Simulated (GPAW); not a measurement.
Input of a GPAW 26.7.0 run:

run.py

```python
from ase.dft.bandgap import bandgap
from ase.io import read, write
from ase.units import GPa
from gpaw import GPAW, PW

atoms = read('POSCAR')

calc = GPAW(mode=PW(600),
            xc='PBE',
            kpts={'size': (7, 7, 4), 'gamma': True},
            occupations={'name': 'fermi-dirac', 'width': 0.05},
            nbands=31,
            convergence={'density': 1e-05, 'energy': 1e-05},
            maxiter=150,
            txt='gpaw.txt')
atoms.calc = calc
energy = atoms.get_potential_energy()
forces = atoms.get_forces()
stress = atoms.get_stress()
calc.write('gs.gpw')
write('result.traj', atoms)
print(f'Energy: {energy:.6f} eV')
print('Forces (eV/A):')
print(forces.round(4))
print('Stress (GPa):', (stress / GPa).round(3))
print('Fermi level:', round(calc.get_fermi_level(), 4), 'eV')
print(f'Gap: {bandgap(calc)[0]:.4f} eV, direct: {bandgap(calc, direct=True)[0]:.4f} eV')
```

File POSCAR:

```
InAs
1.0
    4.3113997005      0.0000000000      0.0000000000
   -2.1556998503      3.7337816665      0.0000000000
    0.0000000000      0.0000000000      7.0887855800
In As
2 2
Direct
    0.3356880000      0.6762190000      0.0020810000
    0.6780650000      0.3478020000      0.4990030000
    0.3312880000      0.6676190000      0.3709530000
    0.6646630000      0.3369330000      0.8765380000
```

Potentials or basis: GPAW PAW data sets (gpaw-data 1.2.1), pw.

The run is started by

```console
$ OMP_NUM_THREADS=1 python run.py
```

Q: What does it give for the largest force?

A: 0.497 eV/Å.

Q: Predict the band gap on the k mesh.

A: 0.05 eV, direct.

Q: What does it give for the pressure?

A: 1.8 GPa.

Forces on the atoms (eV/Å):
```
In  -0.049 -0.176 -0.216
In  -0.228 -0.346  0.120
As   0.224  0.345  0.280
As   0.054  0.178 -0.185
```

Caveat: spin-orbit coupling is left out, which moves the levels of the heavy elements.

Timing: the PBE single point behind this (4 atoms in its input) took 3.3 min (wall time) on one thread of Arm Neoverse V1. The host was shared with other jobs.
